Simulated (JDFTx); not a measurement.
Crystal: ZnS.

```
CELL_PARAMETERS angstrom
0.00000 2.70200 2.70200
2.70200 0.00000 2.70200
2.70200 2.70200 0.00000
ATOMIC_POSITIONS crystal
Zn 0.75000 0.75000 0.75000
S 0.00000 0.00000 0.00000
```

| Item | Value |
| --- | --- |
| Program | JDFTx 1.7.0 (patched build) |
| Task | single point |
| Functional | PBE |
| Potentials or basis | PseudoDojo-SR-PBE-0.5-standard |
| Cutoff | 1143 eV |
| Density cutoff | 4572 eV |
| k mesh | 9 × 9 × 9 |
| Occupations | fermi-dirac, width 0.05 eV |
| Spin | no spin polarisation |

On this cell: band gap on the k mesh 2.11 eV, direct.

The same run follows on a disturbed copy (atoms moved at random, drawn with an rms of 0.05 Å):

```
Zn S
1.0
     0.00000    2.70200    2.70200
     2.70200    0.00000    2.70200
     2.70200    2.70200    0.00000
Zn S
1 1
Direct
  0.73972 0.74373 0.74780
  0.99096 0.01185 0.98815
```

Q: What does the disturbed cell give?

A: The energy moves by +5.8 meV/atom; band gap on the k mesh 2.07 eV, direct.

Run times: of two timed runs behind this (PBE single point; inputs of 2 atoms), the shorter needed 2.5 min of wall time and the longer 25 min, on one thread of Arm Neoverse V1. Launch command: `jdftx -c 1 -i ZnS.in -o ZnS.out`. The hosts were shared, so the times are rough.
